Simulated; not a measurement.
Bands of RbNbO₃

```
Rb Nb O
1.0
     4.00874    0.00000    0.00000
     0.00000    4.00874    0.00000
     0.00000    0.00000    4.31520
Rb Nb O
1 1 3
Cartesian
  0.0000 0.0000 0.0000
  2.0044 2.0044 2.2659
  2.0044 2.0044 4.1033
  2.0044 0.0000 2.0463
  0.0000 2.0044 2.0463
```

Atoms are numbered in the order listed.

The conventional cell has a = 4.009 Å, b = 4.009 Å, c = 4.315 Å, α = 90.00°, β = 90.00°, γ = 90.00°. Rb (atom 1) has 12 O at 2.84 to 3.03 Å as nearest neighbours. Nb (atom 2) has 5 O at 1.84 to 2.02 Å as nearest neighbours. O (atom 3) has 1 Nb at 1.84 Å as nearest neighbours. Around O (atom 4) lie 2 Nb at 2.02 Å.

The cell is a measured one (Crystallography Open Database entry 1568982); the temperature and pressure of the measurement aren't taken into account, and nothing was relaxed. It was measured hot, at 540 K.

Computed with an electronic-structure code, DFT, PBE, all-electron LAPW, scalar-relativistic.

Sampling and basis: a Γ-centred 7×7×7 k mesh, Fermi–Dirac smearing of 0.05 eV, basis error target 1 meV/atom, no spin polarisation.

Points in fractions of the reciprocal vectors of this cell: Γ (0, 0, 0), X (0, 0.5, 0), M (0.5, 0.5, 0), Z (0, 0, 0.5), R (0, 0.5, 0.5), A (0.5, 0.5, 0.5). The path joins them by straight lines in the order Γ–X–M–Γ–Z–R–A–Z–X; legs that retrace an earlier one aren't tabulated. Energies are in eV from the top of the valence band.

(1) List the levels at Γ between -14 and 7.5 eV.

(2) List the levels at Z between -14 and 7.5 eV.

(3) List the levels at R between -14 and 7.5 eV.

(4) What is the band gap?

Results:

(1) -8.28, -8.17 (×2), -2.27 (×2), -2.24, -1.78 (×2), -1.39, -1.32, -0.84 (×2), 1.56, 2.65 (×2), 5.20, 5.35, 6.67, 7.41.

(2) -8.12 (×2), -8.03, -4.58, -2.72 (×2), -1.99 (×2), -1.92, -1.63, -0.84 (×2), 1.63, 3.90 (×2), 5.38.

(3) -8.34, -8.23, -7.93, -5.00, -4.40, -4.17, -3.04, -2.76, -1.56, -1.26, -1.23, -0.50, 3.94, 4.04, 4.72, 6.47.

(4) 1.56 eV, indirect from A (0.5, 0.5, 0.5) to Γ.

Timing: the run behind this (5 atoms in its input) needed 97 s of wall time on 2 threads (processor not recorded). The program was a development build.
